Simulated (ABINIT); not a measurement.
Crystal: NbRu.

```
CELL_PARAMETERS angstrom
2.32893 -1.63712 0.00000
2.32893 1.63712 0.00000
-0.01449 0.00000 4.23709
ATOMIC_POSITIONS crystal
Ru 0.50000 0.50000 0.50000
Nb 0.00000 0.00000 0.00000
```

The cell comes from a database or a generator and needn't be the stable form of this composition.

Base run:

```yaml
Program: ABINIT 10.8.3 (patched build)
Functional: AM05
Potentials_or_basis: JTH PAW PBE v2.0
Cutoff: 517 eV
k_mesh: 10 × 10 × 6
Occupations: fermi-dirac, width 0.05 eV
Spin: no spin polarisation
```

Its results: band gap on the k mesh none (metal or under the smearing width); pressure -11.2 GPa.

Task: After a change of settings the same cell gave: band gap on the k mesh none (metal or under the smearing width); pressure -14.4 GPa. Which change was it?
A. functional from AM05 to PBE
B. functional from AM05 to LDA
C. functional from AM05 to BLYP
D. functional from AM05 to r2SCAN

Result: B.

LDA binds more tightly than AM05, so the same cell stands under less pressure.

Caveats: the PAW data sets were made with another functional, which shifts forces and pressure a little.

Time and hardware: 12 timed runs behind this (inputs of 2 atoms) took 73 s to 4.9 min of wall time each (median 81 s), on one thread of Arm Neoverse V2. Of these: LDA single point, 79 s; PBE single point, 81 s; AM05 single point, 83 s; SCAN single point, 4.9 min. This isn't a like-for-like benchmark. The hosts were shared with other jobs.
